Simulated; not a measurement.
Crystal: Ti2O.

```
Ti O
1.0
     2.91940    0.00000    0.00000
    -1.45970    2.52827    0.00000
     0.00000    0.00000    4.71300
Ti O
2 1
Direct
  0.33333 0.66667 0.72126
  0.66667 0.33333 0.27874
  0.00000 0.00000 0.00000
```

Base run:

* Program: an electronic-structure code
* Functional: PBEsol
* Potentials or basis: all-electron LAPW, scalar-relativistic
* Cutoff: 319 eV (chosen from the basis error)
* Basis error allowed: 0.002 eV/atom
* k mesh: 10 × 10 × 6
* Occupations: fermi-dirac, width 0.05 eV
* Spin: no spin polarisation
* Hubbard terms: Ti d U = 2 eV

Its results: band gap on the k mesh none (metal or under the smearing width); pressure 7.1 GPa; largest force 1.254 eV/Å.

After a change of settings the same cell gave: band gap on the k mesh none (metal or under the smearing width); pressure 10.0 GPa; largest force 1.190 eV/Å. Which change was it?
A. hubbard terms from Ti d U = 2 eV to Ti d U = 4 eV
B. hubbard terms from Ti d U = 2 eV to none
C. hubbard terms from Ti d U = 2 eV to Ti d U = 6 eV

A.

Caveats: U is the effective U less J, on atomic orbitals that reach past the spheres; U without spin polarisation on a metal has little footing; forces of over 1 eV/Å show positions far from the minimum, so gaps and moduli don't describe the material at rest; the density of states is complete only up to the lowest level of the last band computed.

Cost: 5 timed runs behind this (inputs of 3 atoms) needed 11 to 82 s of wall time each (median 15 s), on 2 threads of Arm Neoverse V2. Launch command: `dft run input.yaml --threads 2 --pin off --max-ram 8192MiB --backend cpu --events-out ev --progress --plain --runs-dir out`. The hosts were shared, so the times are rough. The program was a development build.
